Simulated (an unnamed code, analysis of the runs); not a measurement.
# 4,4'-bipyridine, between Au (111) faces with adatoms: one junction on several settings, part 3 of 5

Aim: how far do functional, k-mesh, electrode thickness and cutoff move the conductance, and what does each cost?

The experiment to be reproduced. Break junctions of 4,4'-bipyridine on gold show two conductance states, at 1.6 × 10⁻⁴ and 6 × 10⁻⁴ G0 (Quek et al., Nat. Nanotechnol. (2009), arXiv:0901.1139).

unnamed code; DFT PBE, plane waves, PAW; relaxation of a junction, electrodes held but for their tips (the session's first sound run).

So far, conductance of the junction (G₀): step 3 (transmission between the leads, setting PBE, 4x4, 420 eV …) 0.0171; step 5 (LDA) 0.0160; step 7 (RPBE) 0.0177.

**8. Landauer integrals, 67 atoms (run 2)**

This step: Landauer integrals over the computed T(E), interpolated linearly between its energies (analysis of the runs above).

The thermopower is -136 μV/K. The Lorenz ratio is 1.89, where the Wiedemann-Franz law gives 1. These values rest on a semilocal level alignment and on the mesh across the current.

**9. The open system, 67 atoms**

This step: DFT PBE, plane waves, PAW; transmission of a junction between electrodes (unnamed code).

The mesh across the current is changed, for the self-consistent potential as well as for the transmission: few points alter the potential and the Fermi level, and sample the surface zone thinly.

input.yaml reads:

```yaml
crystal:
  lattice:
    - [8.8246926292, 0.0, 0.0]
    - [4.4123463146, 7.6424079975, 0.0]
    - [0.0, 0.0, 25.612271734]
  atoms:
    - { symbol: Au, position: [0.8333333335, 0.833333333, 0.0] }
    - { symbol: Au, position: [0.833333333, 0.166666667, 0.0] }
    - { symbol: Au, position: [0.833333333, 0.5, 0.0] }
    - { symbol: Au, position: [0.166666667, 0.833333333, 0.0] }
    - { symbol: Au, position: [0.1666666665, 0.166666667, 0.0] }
    - { symbol: Au, position: [0.166666667, 0.5, 0.0] }
    - { symbol: Au, position: [0.5, 0.833333333, 0.0] }
    - { symbol: Au, position: [0.5, 0.166666667, 0.0] }
    - { symbol: Au, position: [0.5, 0.5, 0.0] }
    - { symbol: Au, position: [0.9444444445, 0.944444444, 0.093774467] }
    - { symbol: Au, position: [0.944444444, 0.277777778, 0.093774467] }
    - { symbol: Au, position: [0.9444444445, 0.611111111, 0.093774467] }
    - { symbol: Au, position: [0.277777778, 0.944444444, 0.093774467] }
    - { symbol: Au, position: [0.277777778, 0.277777778, 0.093774467] }
    - { symbol: Au, position: [0.277777778, 0.611111111, 0.093774467] }
    - { symbol: Au, position: [0.6111111115, 0.944444444, 0.093774467] }
    - { symbol: Au, position: [0.611111111, 0.277777778, 0.093774467] }
    - { symbol: Au, position: [0.611111111, 0.611111111, 0.093774467] }
    - { symbol: Au, position: [0.0555555555, 0.055555556, 0.187548933] }
    - { symbol: Au, position: [0.0555555555, 0.388888889, 0.187548933] }
    - { symbol: Au, position: [0.055555556, 0.722222222, 0.187548933] }
    - { symbol: Au, position: [0.3888888885, 0.055555556, 0.187548933] }
    - { symbol: Au, position: [0.388888889, 0.388888889, 0.187548933] }
    - { symbol: Au, position: [0.388888889, 0.722222222, 0.187548933] }
    - { symbol: Au, position: [0.722222222, 0.055555556, 0.187548933] }
    - { symbol: Au, position: [0.722222222, 0.388888889, 0.187548933] }
    - { symbol: Au, position: [0.722222222, 0.722222222, 0.187548933] }
    - { symbol: Au, position: [0.4971889829, 0.5027151436, 0.2737978663] }
    - { symbol: "N", position: [0.4987887798, 0.5008205918, 0.3601439745] }
    - { symbol: C, position: [0.3531694015, 0.5392666256, 0.3877788238] }
    - { symbol: C, position: [0.3486598909, 0.5394529719, 0.4419430425] }
    - { symbol: C, position: [0.4993872318, 0.5001903273, 0.4712829055] }
    - { symbol: C, position: [0.6497924886, 0.4613064621, 0.4418244397] }
    - { symbol: C, position: [0.644699956, 0.4620848924, 0.3876556364] }
    - { symbol: C, position: [0.4995775592, 0.4998096727, 0.5287170945] }
    - { symbol: C, position: [0.6110989507, 0.5386935379, 0.5581755603] }
    - { symbol: C, position: [0.6067848484, 0.5379151076, 0.6123443636] }
    - { symbol: "N", position: [0.4996093715, 0.4991794082, 0.6398560255] }
    - { symbol: C, position: [0.3924360271, 0.4607333744, 0.6122211762] }
    - { symbol: C, position: [0.3881128629, 0.4605470281, 0.5580569575] }
    - { symbol: H, position: [0.236725945, 0.5716698626, 0.3648644032] }
    - { symbol: H, position: [0.2254042817, 0.5751108539, 0.4612885711] }
    - { symbol: H, position: [0.7732604988, 0.4254127977, 0.4610712134] }
    - { symbol: H, position: [0.7608876275, 0.4299270208, 0.3646392948] }
    - { symbol: H, position: [0.6986732965, 0.5745872023, 0.5389287866] }
    - { symbol: H, position: [0.6908146483, 0.5700729792, 0.6353607052] }
    - { symbol: H, position: [0.3083958076, 0.4283301374, 0.6351355968] }
    - { symbol: H, position: [0.3005151357, 0.4248891461, 0.5387114289] }
    - { symbol: Au, position: [0.4999041264, 0.4972848564, 0.7262021337] }
    - { symbol: Au, position: [0.277777778, 0.277777778, 0.812451067] }
    - { symbol: Au, position: [0.277777778, 0.611111111, 0.812451067] }
    - { symbol: Au, position: [0.277777778, 0.944444444, 0.812451067] }
    - { symbol: Au, position: [0.611111111, 0.277777778, 0.812451067] }
    - { symbol: Au, position: [0.611111111, 0.611111111, 0.812451067] }
    - { symbol: Au, position: [0.6111111115, 0.944444444, 0.812451067] }
    - { symbol: Au, position: [0.944444444, 0.277777778, 0.812451067] }
    - { symbol: Au, position: [0.9444444445, 0.611111111, 0.812451067] }
    - { symbol: Au, position: [0.9444444445, 0.944444444, 0.812451067] }
    - { symbol: Au, position: [0.388888889, 0.388888889, 0.906225533] }
    - { symbol: Au, position: [0.388888889, 0.722222222, 0.906225533] }
    - { symbol: Au, position: [0.3888888885, 0.055555556, 0.906225533] }
    - { symbol: Au, position: [0.722222222, 0.388888889, 0.906225533] }
    - { symbol: Au, position: [0.722222222, 0.722222222, 0.906225533] }
    - { symbol: Au, position: [0.722222222, 0.055555556, 0.906225533] }
    - { symbol: Au, position: [0.0555555555, 0.388888889, 0.906225533] }
    - { symbol: Au, position: [0.055555556, 0.722222222, 0.906225533] }
    - { symbol: Au, position: [0.0555555555, 0.055555556, 0.906225533] }
kpoints:
  mp_grid: { grid: [1, 1, 1] }
scf:
  occupations: { method: fermi_dirac, width: 0.1 }
hamiltonian:
  xc: pbe
output:
  transmission:
    leads: [[58, 8]]
    e_range: [-0.42, 0.42]
    de: 0.035
    kmesh: [1, 1]
  write_potential: true
  write_density: true
  volumetric_format: npy
```

Launch:

```sh
dft run input.yaml --threads 16 --pin off --max-ram 61440MiB --backend cuda --events-out ev --progress --plain --runs-dir out --max-vram 78GiB
```

Numbers of over 12 decimals in the logs are rounded to 6 here.

The log of the run:

```text
[...]
Crystal: 67 atoms, lattice volume = 1727.340 Å³
Basis set: ecut = 420 eV, 33715 PW (Γ)
Bands: 571, of which v1, the nominal top of the filled ones, is band 476 counted from 1 (475 counted from 0)
Symmetry: 2 space group operations
[...]
k-points: 1
[...]
points     : 1, standing for a mesh of 1 x 1
  on the GPU : 1 of these points
  unconverged: the k-mesh may be too coarse, since an axis without vacuum has one point: set a kmesh with more there, and mesh_tolerance
[...]
filled         : 105.1 meV over the level at which it is neutral
    channels       : 6.000000e0 a spin
[...]
junction   : crystal 0 to crystal 0, 0.50 to 23.71 Å
    transmission   : 1.152152e-2 a spin
    conductance    : 1.5040e12 S/m² at 300 K (1.4915e12 on every other energy)
[...]
resistance     : 6.6344e-1 Ω µm² beyond half of each lead's own
[key lines of the parts left out:]
SCF converged after 14 iterations
```

Wall time 12 s (1 × NVIDIA GB200 with 16 threads of Arm Neoverse V2, shared host); peak memory 5.6 GiB; 79 s of CPU time.

The transmission, one spin by energy, zero at the Fermi level:

| energy (eV) | transmission, one spin |
| --- | --- |
| -0.420 | 0.00184 |
| -0.385 | 0.00199 |
| -0.350 | 0.00217 |
| -0.315 | 0.00239 |
| -0.280 | 0.00266 |
| -0.245 | 0.00298 |
| -0.210 | 0.00338 |
| -0.175 | 0.00393 |
| -0.140 | 0.00466 |
| -0.105 | 0.00562 |
| -0.070 | 0.00694 |
| -0.035 | 0.00880 |
| 0.000 | 0.0115 |
| 0.035 | 0.0156 |
| 0.070 | 0.0218 |
| 0.105 | 0.0315 |
| 0.140 | 0.0498 |
| 0.175 | 0.0954 |
| 0.210 | 0.244 |
| 0.245 | 0.842 |
| 0.280 | 0.563 |
| 0.315 | 0.174 |
| 0.350 | 0.0773 |
| 0.385 | 0.0432 |
| 0.420 | 0.0276 |

The conductance is 0.0131 G₀. The conductance lies -23.5 % from that of the first transmission run. The lead's Hamiltonian steps by 247.5 meV, which the program calls too much for a lead. The largest term of the program's error estimate is 462 %, from the steps of its leads' Hamiltonians or their offsets.

For the conductance of the junction, step 3 gave 0.0171 G₀; this run, with k-mesh 1×1×1, gives 0.0131 G₀ (-24 %).

**10. Landauer integrals, 67 atoms (run 3)**

This step: Landauer integrals over the computed T(E), interpolated linearly between its energies (analysis of the runs above).

The thermopower is -79.0 μV/K. The Lorenz ratio is 1.47, where the Wiedemann-Franz law gives 1. These values rest on a semilocal level alignment and on the mesh across the current.

**11. Transmission between the leads, 67 atoms (run 3)**

This step: DFT PBE, plane waves, PAW; transmission of a junction between electrodes (unnamed code).

The mesh across the current is changed, for the self-consistent potential as well as for the transmission: few points alter the potential and the Fermi level, and sample the surface zone thinly.

Edit input.yaml of step 9 so:

```diff
@@ -74,3 +74,3 @@
 kpoints:
-  mp_grid: { grid: [1, 1, 1] }
+  mp_grid: { grid: [2, 2, 1] }
 scf:
@@ -84,3 +84,3 @@
     de: 0.035
-    kmesh: [1, 1]
+    kmesh: [2, 2]
   write_potential: true
```

The log of the run:

```text
[...]
Crystal: 67 atoms, lattice volume = 1727.340 Å³
Basis set: ecut = 420 eV, 33715 PW (Γ)
Bands: 571, of which v1, the nominal top of the filled ones, is band 476 counted from 1 (475 counted from 0)
Symmetry: 2 space group operations
[...]
k-points: 3 of 4
[...]
transmission: 152 of 152 steps passed
[...]
SCF converged after 11 iterations
[...]
--- Transmission ---
  basis      : 595 plane waves across, 38 finite elements along
  points     : 4, standing for a mesh of 2 x 2
  on the GPU : 4 of these points
[...]
filled         : 25.6 meV under the level at which it is neutral
    channels       : 8.250000e0 a spin
[...]
junction   : crystal 0 to crystal 0, 0.50 to 23.71 Å
    transmission   : 1.291303e-2 a spin
[...]
resistance     : 5.2795e-1 Ω µm² beyond half of each lead's own
```

Wall time 66 s (1 × NVIDIA GB200 with 16 threads); peak memory 6.8 GiB.

The conductance is 0.0165 G₀; the transmission at the nearest energy alone would give 0.0129 G₀, so T(E) varies within the thermal window. The conductance lies -3.9 % from that of the first transmission run. The lead's Hamiltonian steps by 41.7 meV, which the program calls too much for a lead. The largest term of the program's error estimate is 816 %, from the steps of its leads' Hamiltonians or their offsets.

Between step 3 and this run (k-mesh 2×2×1) the value for the conductance of the junction moves from 0.0171 G₀ to 0.0165 G₀ (-4 %).

**12. Conductance and thermopower from T(E), 67 atoms (run 2)**

This step: Landauer integrals over the computed T(E), interpolated linearly between its energies (analysis of the runs above).

The thermopower is -118 μV/K. The Lorenz ratio is 1.76, where the Wiedemann-Franz law gives 1. These values rest on a semilocal level alignment and on the mesh across the current.

**13. Transmission between the leads, 67 atoms (run 4)**

This step: DFT PBE, plane waves, PAW; transmission of a junction between electrodes (unnamed code).

The mesh across the current is changed, for the self-consistent potential as well as for the transmission: few points alter the potential and the Fermi level, and sample the surface zone thinly.

Edit input.yaml of step 11 so:

```diff
@@ -74,3 +74,3 @@
 kpoints:
-  mp_grid: { grid: [2, 2, 1] }
+  mp_grid: { grid: [6, 6, 1] }
 scf:
@@ -84,3 +84,3 @@
     de: 0.035
-    kmesh: [2, 2]
+    kmesh: [6, 6]
   write_potential: true
```

The log of the run:

```text
[...]
Crystal: 67 atoms, lattice volume = 1727.340 Å³
Basis set: ecut = 420 eV, 33715 PW (Γ)
Bands: 571, of which v1, the nominal top of the filled ones, is band 476 counted from 1 (475 counted from 0)
Symmetry: 2 space group operations
[...]
k-points: 13 of 36 (time reversal used)
[...]
transmission: 684 of 760 steps passed
[...]
SCF converged after 12 iterations
[...]
--- Transmission ---
  basis      : 595 plane waves across, 38 finite elements along
  points     : 20, standing for a mesh of 6 x 6
  on the GPU : 20 of these points
[...]
filled         : 27.3 meV under the level at which it is neutral
    channels       : 7.250000e0 a spin
[...]
junction   : crystal 0 to crystal 0, 0.50 to 23.71 Å
    transmission   : 1.244987e-2 a spin
[...]
resistance     : 5.3573e-1 Ω µm² beyond half of each lead's own
```

Wall time 5.2 min (1 × NVIDIA GB200 with 16 threads); peak memory 14 GiB.

The conductance is 0.0162 G₀; the transmission at the nearest energy alone would give 0.0124 G₀, so T(E) varies within the thermal window. The conductance lies -5.3 % from that of the first transmission run. The lead's Hamiltonian steps by 46.2 meV, which the program calls too much for a lead. The largest term of the program's error estimate is 135 %, from the steps of its leads' Hamiltonians or their offsets.

For the conductance of the junction, step 3 gave 0.0171 G₀; this run, with k-mesh 6×6×1, gives 0.0162 G₀ (-5 %).

**14. Conductance and thermopower from T(E), 67 atoms (run 3)**

This step: Landauer integrals over the computed T(E), interpolated linearly between its energies (analysis of the runs above).

The thermopower is -124 μV/K. The Lorenz ratio is 1.87, where the Wiedemann-Franz law gives 1. These values rest on a semilocal level alignment and on the mesh across the current.

**15. Transmission between the leads, 67 atoms, cutoff 280 eV**

This step: DFT PBE, plane waves, PAW; transmission of a junction between electrodes (unnamed code).

From the base run, the cutoff is changed: it sets the number of plane waves, and with it time and memory. Against the base run, the cutoff is 280 eV against 420.

Edit input.yaml of step 13 so:

```diff
@@ -74,3 +74,3 @@
 kpoints:
-  mp_grid: { grid: [6, 6, 1] }
+  mp_grid: { grid: [4, 4, 1] }
 scf:
@@ -84,3 +84,3 @@
     de: 0.035
-    kmesh: [6, 6]
+    kmesh: [4, 4]
   write_potential: true
@@ -88 +88,3 @@
   volumetric_format: npy
+basis:
+  ecutwfc: "280 eV"
```

The log of the run:

```text
Warning: basis.ecutwfc = 280 eV is below the records' recommended 420 eV, and the density's cutoff is lower with it unless basis.ecutrho_ratio is high enough to keep the records' density cutoff: compare with a run at a higher cutoff
[...]
Crystal: 67 atoms, lattice volume = 1727.340 Å³
Basis set: ecut = 280 eV, 18321 PW (Γ)
Bands: 571, of which v1, the nominal top of the filled ones, is band 476 counted from 1 (475 counted from 0)
Symmetry: 2 space group operations
[...]
transmission: 139 of 420 steps passed
[...]
SCF converged after 12 iterations
[...]
--- Transmission ---
  basis      : 385 plane waves across, 42 finite elements along
  points     : 10, standing for a mesh of 4 x 4
  on the GPU : 10 of these points
[...]
filled         : 21.8 meV under the level at which it is neutral
    channels       : 7.687500e0 a spin
[...]
junction   : crystal 0 to crystal 0, 0.50 to 23.71 Å
    transmission   : 2.584230e-2 a spin
[...]
resistance     : 2.1049e-1 Ω µm² beyond half of each lead's own
```

Wall time 92 s (1 × NVIDIA GB200 with 16 threads); peak memory 4.6 GiB.

The conductance is 0.0411 G₀; the transmission at the nearest energy alone would give 0.0258 G₀, so T(E) varies within the thermal window. The conductance lies +140.3 % from that of the first transmission run. The lead's Hamiltonian steps by 36.6 meV, which the program calls too much for a lead. The largest term of the program's error estimate is 206 %, from the steps of its leads' Hamiltonians or their offsets.

For the conductance of the junction, step 3 gave 0.0171 G₀; this run, with cutoff 280 eV, gives 0.0411 G₀ (+140 %).

**16. Transmission, 67 atoms, cutoff 340 eV**

From the base run, the cutoff is changed: it sets the number of plane waves, and with it time and memory. Against the base run, the cutoff is 340 eV against 420.

Edit input.yaml of step 15 so:

```diff
@@ -89,2 +89,2 @@
 basis:
-  ecutwfc: "280 eV"
+  ecutwfc: "340 eV"
```

The log of the run:

```text
[...]
Crystal: 67 atoms, lattice volume = 1727.340 Å³
Basis set: ecut = 340 eV, 24551 PW (Γ)
Bands: 571, of which v1, the nominal top of the filled ones, is band 476 counted from 1 (475 counted from 0)
Symmetry: 2 space group operations
[...]
k-points: 7 of 16 (time reversal used)
[...]
transmission: 120 of 400 steps passed
[...]
SCF converged after 12 iterations
[...]
--- Transmission ---
  basis      : 475 plane waves across, 40 finite elements along
  points     : 10, standing for a mesh of 4 x 4
  on the GPU : 10 of these points
[...]
filled         : 48.4 meV under the level at which it is neutral
    channels       : 7.687500e0 a spin
[...]
junction   : crystal 0 to crystal 0, 0.50 to 23.71 Å
    transmission   : 1.439927e-2 a spin
[...]
resistance     : 4.3729e-1 Ω µm² beyond half of each lead's own
```

The job ended after 1.7 min (1 × NVIDIA GB200 with 16 threads; peak memory 5.2 GiB; 14 min of CPU time).

The transmission, one spin by energy, zero at the Fermi level:

energy (eV), transmission, one spin and a bar:
```
   -0.420      0.001 
   -0.385      0.002 
   -0.350      0.002 
   -0.315      0.002 
   -0.280      0.002 
   -0.245      0.003 
   -0.210      0.003 
   -0.175      0.004 
   -0.140      0.005 
   -0.105      0.006 
   -0.070      0.008 
   -0.035      0.011 
    0.000      0.014 #
    0.035      0.021 #
    0.070      0.037 ##
    0.105      0.072 ###
    0.140      0.181 ########
    0.175      0.655 ############################
    0.210      0.699 ##############################
    0.245      0.205 #########
    0.280      0.086 ####
    0.315      0.045 ##
    0.350      0.027 #
    0.385      0.019 #
    0.420      0.014 #
```

The conductance is 0.0199 G₀; the transmission at the nearest energy alone would give 0.0144 G₀, so T(E) varies within the thermal window. The conductance lies +16.0 % from that of the first transmission run. The lead's Hamiltonian steps by 36.7 meV, which the program calls too much for a lead. The largest term of the program's error estimate is 156 %, from the steps of its leads' Hamiltonians or their offsets.

For the conductance of the junction, step 3 gave 0.0171 G₀; this run, with cutoff 340 eV, gives 0.0199 G₀ (+16 %).

**17. Landauer integrals, 67 atoms (run 4)**

This step: Landauer integrals over the computed T(E), interpolated linearly between its energies (analysis of the runs above).

The thermopower is -136 μV/K. The Lorenz ratio is 1.86, where the Wiedemann-Franz law gives 1. These values rest on a semilocal level alignment and on the mesh across the current.

(Part 3 of 5 ends here.)

[Logs are printed without paths, hosts, clocks, repeated set-up lines and the standing remarks that a program may print on its own settings, such as how far it seeks lower states.]

[Hosts, paths, dates, database ids (printed as entryN), source tags and the programs' standing remarks are cut or masked in the printed files.]
